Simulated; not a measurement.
# FeI2 (P-3m1): a series of runs

The runs below take FeI2 through single point, with PBEsol.

All numbers are computed with an electronic-structure code; they aren't measurements. Logs are shortened: lines on timing, memory, paths and dates and some standing lists are left out, and cuts for length are marked.

**1. The crystal as given**

Symmetry: P-3m1, No. 164, trigonal system. The conventional cell has a = 4.040 Å, b = 4.040 Å, c = 6.750 Å, α = 90.00°, β = 90.00°, γ = 120.00°. I (site symmetry 3m) has 3 Fe at 2.88 Å as nearest neighbours. Fe (site symmetry -3m) is surrounded by 6 I at 2.88 Å.

**2. Single point, PBEsol**

File input.yaml:

```yaml
crystal:
  lattice:
    - [4.04, 0.0, 0.0]
    - [-2.02, 3.4987426313, 0.0]
    - [0.0, 0.0, 6.75]
  atoms:
    - { symbol: I, position: [0.6666666667, 0.3333333333, 0.75] }
    - { symbol: I, position: [0.3333333333, 0.6666666667, 0.25] }
    - { symbol: Fe, position: [0.0, 0.0, 0.0] }
hamiltonian:
  xc: pbesol
  pseudopotentials: { kind: paw }
kpoints:
  mp_grid: { grid: [8, 8, 4] }
scf:
  occupations: { method: fermi_dirac, width: 0.05 }
output:
  forces: true
  stress: true
  eigenvalues: true
  write_density: true
  write_potential: true
  elf: true
  volumetric_format: npy
```

Potentials or basis: built-in PAW.

Launch:

```
$ dft run input.yaml --threads 2 --pin off --max-ram 5632MiB --backend cpu --events-out ev --progress --plain --runs-dir out
```

The program printed:

```text
Warning: RAYON_NUM_THREADS=2 ignored (pool sized by the plan → 2); use --threads N
Engine: dft, aarch64-unknown-linux-gnu
Pseudopotentials: kind: paw
Pseudopotential: I, paw, valence charge 17, recommended cutoff 420 eV (normal), I.paw
Pseudopotential: Fe, paw, valence charge 16, recommended cutoff 420 eV (normal), Fe.paw
Functional definition: PBEsol
  exchange = pbesol_x
  correlation = pbesol_c
Crystal: 3 atoms, lattice volume = 95.411 Å³
Basis set: ecut = 420 eV, 1883 PW (Γ), exchange–correlation on 60×60×96 points (8 copies of the dense FFT grid, shifted against one another)
Bands: 30, of which v1, the nominal top of the filled ones, is band 25 counted from 1 (24 counted from 0)
Symmetry: 12 space group operations
Space group: P-3m1 (ITA 164), of the structure as read, at distance tolerance 4.6e-5 Å
k-points: 35 of 256
Non-local potential: I, projectors of the file, l = 0: 2, l = 1: 2, l = 2: 2, l = 3: 2
Non-local potential: Fe, projectors of the file, l = 0: 3, l = 1: 2, l = 2: 3, l = 3: 1
PAW form: soft (Blöchl's): semilocal exchange-correlation on the pseudo side does not see the compensation charge
PAW frozen core: I, regenerated for the run's functional, and the local potential with it (the file was generated under x = pbe(κ = 0.804, μ = 0.2195149727645171), c = pbe(β = 0.06672455060314922))
PAW frozen core: Fe, regenerated for the run's functional, and the local potential with it (the file was generated under x = pbe(κ = 0.804, μ = 0.2195149727645171), c = pbe(β = 0.06672455060314922))
PAW one-centre angular grid: I, 590 points (default); XC on 64 Gauss nodes
PAW one-centre angular grid: Fe, 590 points (default); XC on 64 Gauss nodes
Initial density: superposition of atomic densities (neutral atoms: chi_scale 0, normalization atom), corrected by the library's trained network
Initial wavefunctions: pseudopotential atomic-orbital guess
Functional: x = pbesol(κ = 0.804, μ = 0.12345679012345678), c = pbesol(β = 0.046)
SCF iter   1: F=—  HF=-19312.110217 eV  |F-HF|=—  |Δ(HF+E_count)|=         —  Δρ=1.01e-2  dr2=4.98e-2  ethr=1.77e-3  ⟨swp⟩=6.7  Hψ=4592  notcnv=0
preconditioner: auto → LDOS  [insulator: Δε(μ)=0.149 eV  Ē_g=7.193 eV  σ=0.050 eV  W_gap=0.61  n_scr=22 (ndim 8)  ℏωp=17.8 eV  f_vac=0.083  D(μ)=2.65/eV (n_scr^D=22)  ε∞_Penn≈7.1  β→1.0]
SCF iter   2: F=—  HF=-19312.131162 eV  |F-HF|=—  |Δ(HF+E_count)|=   2.09e-2  Δρ=2.13e-2  dr2=1.27e-1  ethr=9.97e-5  ⟨swp⟩=2.4  Hψ=2401  notcnv=0
SCF iter   3: F=—  HF=-19312.105629 eV  |F-HF|=—  |Δ(HF+E_count)|=   2.55e-2  Δρ=7.68e-3  dr2=1.49e-2  ethr=9.97e-5  ⟨swp⟩=2.3  Hψ=2111  notcnv=0
SCF iter   4: F=—  HF=-19312.102290 eV  |F-HF|=—  |Δ(HF+E_count)|=   3.34e-3  Δρ=1.79e-3  dr2=1.32e-3  ethr=2.98e-5  ⟨swp⟩=1.4  Hψ=1122  notcnv=0
SCF iter   5: F=—  HF=-19312.102029 eV  |F-HF|=—  |Δ(HF+E_count)|=   2.60e-4  Δρ=2.75e-4  dr2=2.73e-5  ethr=2.64e-6  ⟨swp⟩=2.0  Hψ=1310  notcnv=0
SCF iter   6: F=—  HF=-19312.102025 eV  |F-HF|=—  |Δ(HF+E_count)|=   3.83e-6  Δρ=5.83e-5  dr2=1.12e-6  ethr=5.45e-8  ⟨swp⟩=2.3  Hψ=1717  notcnv=0
SCF iter   7: F=-19312.102026 eV  HF=-19312.102026 eV  |F-HF|=1.71e-8  |Δ(HF+E_count)|=   9.39e-7  Δρ=9.27e-6  dr2=4.97e-8  ethr=2.00e-10  ⟨swp⟩=8.7  Hψ=7584  notcnv=0
SCF 1 converged in 7 iterations: F = -19312.102026 eV  dr2 = 4.97e-8
SCF converged after 7 iterations
Free energy (F): -19312.102026 eV
Harris-Foulkes:  -19312.102026 eV  (|F-HF|=1.71e-8)
Internal energy: -19312.071543 eV  (E = F + TS)
E sigma→0 (E₀):  -19312.086785 eV
Entropy (-TS):   -0.030483 eV (-10.161 meV/atom)
Fermi energy:    7.636836 eV
--- Per-component energies (eV) ---
  E_band       = -1109.570588
  E_kinetic    = 721.374881
  E_local      = -7354.694082  (includes V_loc(G=0)·N_el)
  E_nonlocal   = 49.064713
  E_hartree    = 3505.454585
  E_xc         = -365.692353
  E_vxc        = -400.662414  (∫ρ·V_xc dr)
  E_paw        = -10810.581722  (= ΣΔE_a)
  E_vpaw       = -1135.563411  (= ΣTr[D̂ρ^β])
  E_aug_tail   = 0.000887  (compensation charges beyond the density's cutoff)
  E_ewald      = -5058.001936
  E_core_change = 1.003486  (= ΣΔE_core)
  E_smearing   = -0.030483  (= −TS)
  E_closure    = -0.000000  (closes the sum)
  Σ components = -19312.102026   (vs F -19312.102026, Δ=0.00e0)
--- Forces (eV/Å), atoms counted from 1 ---
  atom   1  I      0.00000000    -0.00000000     2.02759855
  atom   2  I     -0.00000000     0.00000000    -2.02759855
  atom   3  Fe    -0.00000000    -0.00000000     0.00000000
  max |Σ_I F_I| component: 2.10e-30 eV/Å
--- Stress (GPa, compression-positive) ---
       -8.636814      -0.000000      -0.000000
       -0.000000      -8.636814      -0.000000
       -0.000000      -0.000000     -11.602458
  P = ⅓ Tr σ = -9.6254 GPa (-96.254 kbar)
--- Band table (eV; the first three rows and the last of 35) ---
  k-point 0: bands = ["-78.4279", "-44.7571", "-44.6126", "-44.6126", "-37.9255", "-37.9255", "-37.9254", "-37.9254", "-37.9212", "-37.9212", "-37.9203", "-37.9203", "-37.9198", "-37.9194", "-6.1989", "-5.4543", "2.3426", "5.0359", "5.0359", "6.1718", "6.2758", "6.2758", "7.1039", "7.1039", "7.1283", "8.1645", "8.1645", "10.3290", "11.4814", "13.9085"]
  k-point 1: bands = ["-78.4279", "-44.7571", "-44.6126", "-44.6126", "-37.9255", "-37.9255", "-37.9254", "-37.9254", "-37.9211", "-37.9211", "-37.9204", "-37.9204", "-37.9197", "-37.9194", "-6.1130", "-5.5711", "2.7247", "5.0703", "5.0703", "5.3595", "6.1961", "6.1961", "7.1043", "7.1043", "7.1833", "8.2305", "8.2305", "11.0444", "11.6042", "13.7918"]
  k-point 2: bands = ["-78.4279", "-44.7571", "-44.6126", "-44.6126", "-37.9255", "-37.9255", "-37.9254", "-37.9254", "-37.9209", "-37.9209", "-37.9207", "-37.9207", "-37.9196", "-37.9195", "-5.9556", "-5.7585", "3.4294", "4.3491", "5.1086", "5.1086", "6.1159", "6.1159", "7.1041", "7.1041", "7.2021", "8.2943", "8.2943", "11.6475", "11.8510", "13.6841"]
  k-point 34: bands = ["-78.4278", "-44.7571", "-44.6134", "-44.6132", "-37.9249", "-37.9249", "-37.9245", "-37.9245", "-37.9212", "-37.9211", "-37.9210", "-37.9209", "-37.9188", "-37.9188", "-5.2433", "-5.2410", "2.8472", "3.1466", "3.6509", "3.9959", "4.9498", "5.0146", "7.2204", "7.4137", "7.4407", "7.9926", "8.1812", "11.3788", "12.1488", "12.6312"]
```

v_z.tsv:

```text
# z_ang	v_es[eV]	v_tot[eV]
# format = dft-planar-average/11
# xc	pbesol
# density_cutoff_ev	1680
# datasets	I=:simpson_from_first_knot:soft:shift=-1262790	Fe=:simpson_from_first_knot:soft:shift=-844433
# lattice	4.040000000	0.000000000	0.000000000
# lattice	-2.020000000	3.498742631	0.000000000
# lattice	0.000000000	0.000000000	6.750000000
# sites	3
# site	53	2.020000000	1.166247544	5.062500000
# site	53	0.000000000	2.332495088	1.687500000
# site	26	0.000000000	0.000000000	0.000000000
0.000000	2.442984e0	-7.989796e0
0.140625	2.600084e0	-7.757745e0
0.281250	3.108514e0	-7.058600e0
0.421875	3.953165e0	-5.999378e0
0.562500	4.889128e0	-4.916709e0
0.703125	5.474748e0	-4.294679e0
[... 40 lines left out ...]
6.468750	3.108514e0	-7.058600e0
6.609375	2.600084e0	-7.757745e0
```

Run time: 3.6 s. Hardware: 2 threads of Arm Neoverse V2, shared host; peak memory 0.41 GiB.

What came out:

```yaml
Free_energy: -19312.1020 eV
Pressure: -9.6 GPa
Largest_force: 2.028 eV/Å
```

Forces on the atoms (eV/Å):
```
I    0.000  0.000  2.028
I    0.000  0.000 -2.028
Fe   0.000  0.000  0.000
```

Caveat: the cell's inner coordinates are idealised or old, which leaves forces on the atoms; this functional lacks dispersion, which binds the layers, so the pressure and a relaxed spacing across them are unreliable; the run has no spin polarisation; the PAW data sets come from PBE, with cores solved anew for the run's functional, which leaves a small shift of forces and pressure. Spin-orbit coupling is left out, which matters for the levels of I.

(Part 1 of 2 ends here.)
